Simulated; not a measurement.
## What DFT gives for LuH₂ClO₂

```yaml
crystal:
  lattice:
    - [6.24126, 0.00000, 0.00000]
    - [0.00000, 3.54589, 0.00000]
    - [-1.70199, 0.00000, 6.38937]
  atoms:
    - { symbol: Lu, position: [0.27931, 0.25000, 0.10637] }
    - { symbol: Lu, position: [0.72069, 0.75000, 0.89363] }
    - { symbol: Cl, position: [0.22710, 0.75000, 0.42220] }
    - { symbol: Cl, position: [0.77290, 0.25000, 0.57780] }
    - { symbol: O, position: [0.10520, 0.75000, 0.90600] }
    - { symbol: O, position: [0.89480, 0.25000, 0.09400] }
    - { symbol: H, position: [0.13100, 0.75000, 0.76450] }
    - { symbol: H, position: [0.86900, 0.25000, 0.23550] }
    - { symbol: O, position: [0.54120, 0.75000, 0.15820] }
    - { symbol: O, position: [0.45880, 0.25000, 0.84180] }
    - { symbol: H, position: [0.64420, 0.75000, 0.29960] }
    - { symbol: H, position: [0.35580, 0.25000, 0.70040] }
```

The numbers come from plane-wave PAW DFT: a composed functional ({exchange: r2scan, correlation: pbe}), no spin polarisation, 500 eV, 4×7×4 Γ-centred k points, gaussian occupations (width 0.1503 eV). Nothing was relaxed.

- Electronic structure: The gap is 5.65 eV, direct at the points sampled.
- Charges: Bader charges in e: Lu +2.30, H +0.59, Cl -0.79, O -1.35. In the mean Lu gives up most and O takes most.
- Forces: The largest is on H7 (and as large on other atoms): 1.18 eV/Å, components (-0.56, 0.00, 1.03). It makes 4° with the line to a nearest neighbour, O5 at 0.99 Å, pointing towards it.
- Stress: The pressure is -6.2 GPa (compression positive), so with the atoms held at these fractions the cell would first shrink; the forces are large, so a full relaxation may end otherwise. The principal stresses -7.8, -6.0, -5.0 GPa differ, so its shape would change too.
- Band edges: Within 0.7 eV of the edges, the states project mainly on Cl p (65 %) and O p (28 %) below the gap and on Lu d (78 %) above it.

Origin: a database entry at a rescaled volume. Caveats: wide smearing.

Time and hardware: the run behind this (12 atoms in its input) took 3.9 min on one thread (processor not recorded). The program was a development build.
